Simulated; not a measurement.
**CuP2H4O4, one structure, two calculations**

Cell: a measured structure from the Crystallography Open Database (COD), ions relaxed with PBE at fixed cell.

Space group P2_1/c (No. 14); a = 7.2079, b = 5.3216, c = 6.2121 Å, β = 98.71°.

| site | Wyckoff | site symmetry | x | y | z |
| --- | --- | --- | --- | --- | --- |
| Cu | 2a | -1 | 0.0000 | 0.0000 | 0.0000 |
| H3 | 4e | 1 | 0.4332 | 0.4768 | 0.3021 |
| H7 | 4e | 1 | 0.2977 | 0.5745 | 0.9635 |
| P | 4e | 1 | 0.2637 | 0.4512 | 0.1552 |
| O15 | 4e | 1 | 0.2381 | 0.1680 | 0.1123 |
| O19 | 4e | 1 | 0.1043 | 0.6006 | 0.2344 |

One atom of each set is listed.

First run. All values are calculated (DFT, PBE, plane waves and PAW, scalar-relativistic, 420 eV cutoff, Γ-centred 5×6×6 k-points, Fermi–Dirac smearing 0.05 eV), not measured.

```
site  V_zz (10²¹ V/m²)     η
  Cu            -10.00  0.15
  H3              1.57  0.03
  H7              1.61  0.02
   P             -2.49  0.58
 O15              8.99  0.68
 O19              8.28  0.69
```

Second run. The same atoms and settings, except that the functional is r2SCAN and the cutoff is 500 eV.

Question: What does the second run give?

Answer: 

| site | V_zz | η | change of V_zz |
| --- | --- | --- | --- |
| Cu | -10.50 | 0.16 | -0.50 |
| H3 | 1.54 | 0.03 | -0.03 |
| H7 | 1.58 | 0.02 | -0.03 |
| P | -2.29 | 0.54 | +0.20 |
| O15 | 9.18 | 0.66 | +0.19 |
| O19 | 8.51 | 0.64 | +0.23 |

The largest change of V_zz is on Cu, from -10.00 to -10.50. In per cent, |V_zz| changes by +5 on Cu, -8 on P, +2 to +3 on O (all sites that start above 2).

The run finds no gap above 0.1 eV (a metal, or nearly one), so the gradients can move by 10 % or more with the k-mesh. Semilocal functionals can leave a metal where correlation in the d or f shell opens a gap in the real compound, and that would change the values at and beside Cu. The entry's hydrogen positions were far off; the other atoms hardly move on relaxation.
For the second run: The largest force is 0.6 eV/Å, so the atoms aren't at the calculated equilibrium and relaxing them would move these values.

Cost: of two timed runs behind this (inputs of 22 atoms), the shorter took 2.5 min of wall time and the longer 7.4 min, on 2 threads of Arm Neoverse V1. Launch command: `dft run input.yaml --threads 2 --pin off --max-ram 5120MiB --backend cpu --events-out ev --progress --plain --runs-dir out`. The hosts were shared, and the program was a development build.
